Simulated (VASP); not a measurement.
ScAl:

```
Sc Al
1.0
     3.37035    0.00000    0.00000
     0.00000    3.37035    0.00000
     0.00000    0.00000    3.37035
Sc Al
1 1
Direct
  0.50000 0.50000 0.50000
  0.00000 0.00000 0.00000
```

The cell comes from a database or a generator and needn't be the stable form of this composition.

Base run:

| Quantity | Value |
| --- | --- |
| Program | VASP 6.6.1 |
| Functional | PBE |
| Potentials or basis | VASP PAW PBE potentials, release 64 (Sc_sv, Al) |
| Cutoff | 520 eV |
| k mesh | 10 × 10 × 10 |
| Occupations | fermi-dirac, width 0.05 eV |
| Spin | no spin polarisation |

Its results: band gap on the k mesh none (metal or under the smearing width); pressure 0.7 GPa.

The run is repeated on the same cell with these changes: functional from PBE to r2SCAN; further incar settings from ALGO = Fast; EDIFF = 1e-08; NBANDS = 14 to ALGO = Normal; EDIFF = 1e-06; NBANDS = 14. What comes out?

Band gap on the k mesh none (metal or under the smearing width); pressure 0.2 GPa.

Caveats: the PAW data sets were made with another functional, which shifts forces and pressure a little (some runs).

Cost: of two timed runs behind this (inputs of 2 atoms), the shorter needed 26 s of wall time and the longer 56 s, on one MPI rank of Intel Xeon Platinum 8488C (Sapphire Rapids). Of these: r2SCAN single point, 56 s. Launch command: `mpirun -np 1 vasp_std > vasp.out`. The hosts were shared, so the times are rough.
